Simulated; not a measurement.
# Si₃N₄: 14N nuclear quadrupole resonance

Cell: an entry of the Crystallography Open Database (COD), its atoms then relaxed with PBE in this cell.

```cif
data_Si3N4
_symmetry_space_group_name_H-M 'P31c'
_symmetry_Int_Tables_number 159
_cell_length_a 7.7523
_cell_length_b 7.7523
_cell_length_c 5.6198
_cell_angle_alpha 90.000
_cell_angle_beta 90.000
_cell_angle_gamma 120.000
loop_
_atom_site_label
_atom_site_type_symbol
_atom_site_symmetry_multiplicity
_atom_site_Wyckoff_symbol
_atom_site_fract_x
_atom_site_fract_y
_atom_site_fract_z
Si1 Si 6 c 0.0823 0.5118 0.6863
Si7 Si 6 c 0.2536 0.1677 0.4799
N13 N 2 a 0.0000 0.0000 0.4810
N15 N 2 b 0.3333 0.6667 0.6273
N17 N 6 c 0.6559 0.6102 0.4592
N23 N 6 c 0.3164 0.3186 0.7270
```

One atom of each set is listed.

All values are calculated (DFT, PBE, plane waves and PAW, scalar-relativistic, 420 eV cutoff, Γ-centred 4×4×5 k-points, Fermi–Dirac smearing 0.02 eV), not measured.

14N: I = 1, Q = 20.44 mb (year-2017 value). Static lattice, zero field.

Q: At which frequencies do the 14N NQR lines lie?

A: For I = 1 the lines are ν± = (3/4)|C_Q|(1 ± η/3) and ν₀ = |C_Q|η/2.

```csv
site,atoms,V_zz (10²¹ V/m²),C_Q (MHz),η,line frequencies (MHz)
N13,2,-5.48,-2.71,0.00,2.03
N15,2,-3.78,-1.87,0.00,1.40
N17,6,-4.52,-2.23,0.12,"0.138, 1.61, 1.74"
N23,6,-4.36,-2.16,0.11,"0.123, 1.56, 1.68"
```

An axis of threefold or higher order runs through N13 and N15, so V_zz lies along it and η is zero. At N17 and N23 V_zz stands upright on the plane through its three neighbours (within 4°) in each case.

At this cell the PBE pressure is 5 GPa, so with PBE the cell would grow if it were relaxed.

The relaxation (5 steps) took 2.3 min of wall time (2.3 min of CPU time) and 0.72 GiB at its peak, on 1 thread of Arm Neoverse V2 (aarch64; 8 cores open to the job, memory cap 2.5 GiB, no GPU), a shared host with a load of 0.5 a core.
